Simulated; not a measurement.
Hf:

```xyz
1
Lattice="0.0000 2.2200 2.2200 2.2200 0.0000 2.2200 2.2200 2.2200 0.0000" Properties=species:S:1:pos:R:3 pbc="T T T"
Hf    0.0000    0.0000    0.0000
```

This isn't the form of Hf at room conditions, which is hcp.

Base run:

```yaml
Program: an electronic-structure code
Functional: r2SCAN
Potentials_or_basis: all-electron LAPW, scalar-relativistic
Cutoff: 211 eV
Density_cutoff: 845 eV
Basis_error_allowed: 0.001 eV/atom
k_mesh: 10 × 10 × 10
Occupations: fermi-dirac, width 0.05 eV
Spin: no spin polarisation
```

Its results: pressure 2.5 GPa.

Task: The run is repeated on the same cell with these changes: functional from r2SCAN to LDA. What comes out?

Result: Pressure -5.7 GPa.

Not every run made on this cell is shown here.

Of two timed runs behind this, the shorter took 7.6 s of wall time and the longer 8.2 s, on one thread of AMD EPYC 7R13 (Zen 3) or Intel Xeon Platinum 8488C (Sapphire Rapids). Shared hosts; development build.
